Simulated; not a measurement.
The system is HfOs.

```xyz
2
Lattice="3.2390 0.0000 0.0000 0.0000 3.2390 0.0000 0.0000 0.0000 3.2390" Properties=species:S:1:pos:R:3 pbc="T T T"
Os    1.6195    1.6195    1.6195
Hf    0.0000    0.0000    0.0000
```

* Program: an electronic-structure code
* Task: relaxation of cell and atoms
* Functional: PBE
* Potentials or basis: all-electron LAPW, scalar-relativistic
* Basis error allowed: 0.001 eV/atom
* k mesh: 8 × 8 × 8
* Occupations: fermi-dirac, width 0.05 eV
* Spin: no spin polarisation
* Hubbard terms: Hf d U = 6 eV, Os d U = 6 eV

At the start: volume 16.99 Å³/atom.

How do energy, volume and symmetry change on relaxing?

Over 5 steps the energy falls by 65.6 meV/atom and the volume is 18.32 Å³/atom (+7.8 %); space group Pm-3m (No. 221, to 0.05 Å).

The path:
```
step  energy change (eV)  largest force (eV/Å)  volume (Å³)
   1              0.0000                0.0000        33.98
   2             -0.0370                0.0000        39.20
   3             -0.1298                0.0000        36.94
   4             -0.1312                0.0000        36.64
   5             -0.1312                0.0000        36.64
```

Final structure:
```xyz
2
Lattice="3.3214 0.0000 0.0000 0.0000 3.3214 0.0000 0.0000 0.0000 3.3214" Properties=species:S:1:pos:R:3 pbc="T T T"
Os    1.6607    1.6607    1.6607
Hf    0.0000    0.0000    0.0000
```

Caveat: U is the effective U less J, on atomic orbitals that reach past the spheres; the U is typed as a test and isn't derived for this compound.

Timing: the PBE+U cell relaxation behind this (2 atoms in its input) took 2.6 min on one thread of Arm Neoverse N1, with a peak memory of 0.43 GiB. The command was `dft run input.yaml --threads 1 --pin off --max-ram 3072MiB --backend cpu --events-out ev --progress --plain --runs-dir out`. The host was shared, and the program was a development build.
